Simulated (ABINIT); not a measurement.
The system is BeSe.

```
CELL_PARAMETERS angstrom
0.00000 2.53500 2.53500
2.53500 0.00000 2.53500
2.53500 2.53500 0.00000
ATOMIC_POSITIONS crystal
Se 0.75000 0.75000 0.75000
Be 0.00000 0.00000 0.00000
```

Program: ABINIT 10.8.3 (patched build). Alike in all runs: task single point; potentials or basis JTH PAW PBE v2.0; no spin polarisation; cell as given; k mesh 9 × 9 × 9; cutoff (eV) 626; smearing fermi-dirac 0.05 eV.

**Question.** Order these runs on this cell by their band gap on the k mesh, lowest first.
A. level PBEsol
B. level revPBE
C. level BLYP

**Answer.** A (2.46 eV), B (2.68 eV), C (2.88 eV).

Caveats: an odd mesh through Γ misses points on the zone boundary, where band edges often lie.

Runs at the PBE level aren't shown here.

Time and hardware: 3 timed runs behind this (inputs of 2 atoms) took 13 to 17 s of wall time each, on one thread of Arm Neoverse V1. The hosts were shared with other jobs.
